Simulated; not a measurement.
Working through a calculation of the dielectric tensor and Born charges of AlP, space group P6_3mc

Program: an electronic-structure code, Python API.

Interactive session:
```pycon
>>> import dft as az
>>> import numpy as np
>>> xtal = (
...     az.Lattice.of([3.863483, 0.0, 0.0], [-1.931741, 3.345874, 0.0], [0.0, 0.0, 6.341443])
...     .atom("Al", [1 / 3, 2 / 3, 6.9e-05])
...     .atom("Al", [2 / 3, 1 / 3, 0.500069])
...     .atom("P", [1 / 3, 2 / 3, 0.374931])
...     .atom("P", [2 / 3, 1 / 3, 0.874931])
... )
>>> # an insulator: whole occupations
>>> calc = (
...     xtal.calculation()
...     .kpoints(6, 6, 4)
...     .basis(17 * az.Ha)
...     .functional("lda")
...     .occupations("fixed")
...     .dielectric()
... )
>>> res = calc.run()
>>> response = res.dielectric
>>> eps = np.asarray(response.eps_inf)
>>> print("eps_inf")
eps_inf
>>> np.round(eps, 3) + 0.0
array([[8.318, 0.   , 0.   ],
       [0.   , 8.318, 0.   ],
       [0.   , 0.   , 8.689]])
>>> for index, (site, z) in enumerate(zip(res.lattice.sites, response.zstar_e)):
...     print("Born charge tensor of", site.symbol, index)
...     print(np.round(z, 3) + 0.0)
...
Born charge tensor of Al 0
[[2.174 0.    0.   ]
 [0.    2.174 0.   ]
 [0.    0.    2.342]]
Born charge tensor of Al 1
[[2.174 0.    0.   ]
 [0.    2.174 0.   ]
 [0.    0.    2.342]]
Born charge tensor of P 2
[[-2.174  0.     0.   ]
 [ 0.    -2.174  0.   ]
 [ 0.     0.    -2.342]]
Born charge tensor of P 3
[[-2.174  0.     0.   ]
 [ 0.    -2.174  0.   ]
 [ 0.     0.    -2.342]]
>>> print(f"charge neutrality missed by {response.zstar_sum_residual_pre_e:.4f} e before the sum rule")
charge neutrality missed by 0.0051 e before the sum rule
```

What to keep in mind:
- Under fixed occupations the level called the Fermi level is the highest filled one on the SCF mesh; off the mesh a filled band can lie a little above it.
- Averages over directions belong to no single polarisation, least of all in layered crystals.
- This cell is a computed structure, which may not be the phase found in nature.
- This is the electronic (clamped-ion) response; a semilocal gap that is too small tends to raise it. The typed mesh is that of the SCF; the response is solved on denser meshes that the run picks.
- Finished in 68 s on 1 thread of Arm Neoverse V2, with other jobs on the host, peak memory 0.67 GiB.
